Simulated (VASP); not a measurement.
Write the native input for VASP 6.6.1 that does the following.

```yaml
Task: relaxation of cell and atoms
Functional: r2SCAN
Potentials_or_basis: VASP PAW PBE potentials, release 64 (Nb_sv, K_sv, O)
Cutoff: 600 eV
k_mesh: 5 × 5 × 5
Occupations: fermi-dirac, width 0.05 eV
Spin: no spin polarisation
Further_INCAR_settings: ALGO = Normal; EDIFF = 1e-07; IBRION = 2; EDIFFG = -0.005; NSW = 40; ISIF = 3
```

The structure of KNbO3 lies in POSCAR:

```
KNbO3
1.0
    4.0291827800      0.0000000000      0.0000000000
    0.0000000000      4.0291827800      0.0000000000
    0.0000000000      0.0000000000      4.0291827800
Nb K O
1 1 3
Direct
    0.5000000000      0.5000000000      0.5000000000
    0.0000000000      0.0000000000      0.0000000000
    0.5000000000      0.5000000000      0.0000000000
    0.5000000000      0.0000000000      0.5000000000
    0.0000000000      0.5000000000      0.5000000000
```

Measurements of this composition are mostly on another form, of space group No. 38.

These files were run (other wordings do the same):

INCAR

```
ALGO = Normal
EDIFF = 1E-7
EDIFFG = -0.005
ENCUT = 600
IBRION = 2
ISIF = 3
ISMEAR = -1
LASPH = True
LCHARG = False
LMIXTAU = True
LREAL = False
LWAVE = False
METAGGA = R2SCAN
NELM = 100
NSW = 40
PREC = Accurate
SIGMA = 0.05
```

KPOINTS

```
k-points
0
Gamma
  5 5 5
```

Potentials or basis: VASP PAW PBE potentials, release 64 (Nb_sv, K_sv, O).

Command:

```sh
$ cat potpaw_PBE.64/Nb_sv/POTCAR potpaw_PBE.64/K_sv/POTCAR potpaw_PBE.64/O/POTCAR > POTCAR
$ mpirun -np 1 vasp_std > vasp.out
```

It gave:

| Item | Value |
| --- | --- |
| Relaxed volume | 12.76 Å³/atom |
| Relaxed cell | a = 3.996 Å, b = 3.996 Å, c = 3.996 Å, α = 90.00°, β = 90.00°, γ = 90.00° |
| Space group after relaxing (to 0.05 Å) | Pm-3m (No. 221) |
| Energy gained by relaxing | 4.8 meV/atom |
| Ionic steps | 3 |
| Pressure after relaxing | 0.0 GPa |
| Band gap on the k mesh | 2.04 eV, indirect (least direct gap 2.62 eV) |

Caveat: the PAW data sets were made with another functional, which shifts forces and pressure a little; an odd mesh through Γ misses points on the zone boundary, where band edges often lie.

Wall time 2.4 min on 1 thread of Intel(R) Xeon(R) Platinum 8488C (Sapphire Rapids), on a shared host, peak memory 0.21 GiB.
